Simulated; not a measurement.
## Does relaxation matter for the field gradients of As2O3?

Start: a structure deposited in the COD (the entry's cell lengths or inner coordinates differ somewhat from later room-temperature determinations).

Space group Fd-3m:1 (No. 227); a = 11.0600 Å.

| site | Wyckoff | site symmetry | x | y | z |
| --- | --- | --- | --- | --- | --- |
| As | 32e | .3m | 0.8950 | 0.8950 | 0.3950 |
| O | 48f | 2.mm | 0.2100 | 0.5000 | 0.0000 |

One atom of each set is listed; the run and its k-mesh use a cell of 20 atoms with edges of 7.82, 7.82, 7.82 Å.

All values are calculated (DFT, PBE, plane waves and PAW, scalar-relativistic, 420 eV cutoff, Γ-centred 3×3×3 k-points, Fermi–Dirac smearing 0.02 eV), not measured.

The largest force at the start is 3.6 eV/Å. Relaxing the ions at fixed cell moves them by 0.354 Å at most (atom 9, O) and 0.275 Å rms.

```
site  moved (Å)          first shell before           first shell after  V_zz before (10²¹ V/m²)  η before
  As      0.009               3 O at 2.01 Å               3 O at 1.83 Å                   -11.77      0.00
   O      0.354  2 As at 2.01 Å, angle 109°  2 As at 1.83 Å, angle 127°                   -13.49      0.28
```

Task: What are V_zz and η after the relaxation?

Result: 

```json
{"site": "As", "V_zz after": "-25.8", "η after": "0.00", "change of V_zz": "-13.99"}
{"site": "O", "V_zz after": "11.64", "η after": "0.83", "change of V_zz": "–"}
```

The largest change of V_zz along a kept axis is on As, from -11.77 to -25.8. In per cent, |V_zz| changes by +119 on As (all sites that start above 0.5, bar those whose gradient vanishes or changes sign or whose main axis turns by over 40°). On O the largest principal value lies along another axis in the second run, so the two V_zz can't be compared directly. Forces this large mark an entry whose positions are poorly determined or wrongly transcribed.

Before: The database positions are far from the calculated equilibrium, so these values describe the entry as written and may be far from the real compound's.
After: The database positions were far from equilibrium, so the relaxed structure may not be the compound's real one.

Cost: of two timed runs behind this (inputs of 20 atoms), the shorter needed 19 s of wall time and the longer 82 s, on one thread of Arm Neoverse V1. Launch command: `dft run input.yaml --threads 1 --pin off --max-ram 2560MiB --backend cpu --events-out ev --progress --plain --runs-dir out`. The hosts were shared, and the program was a development build.
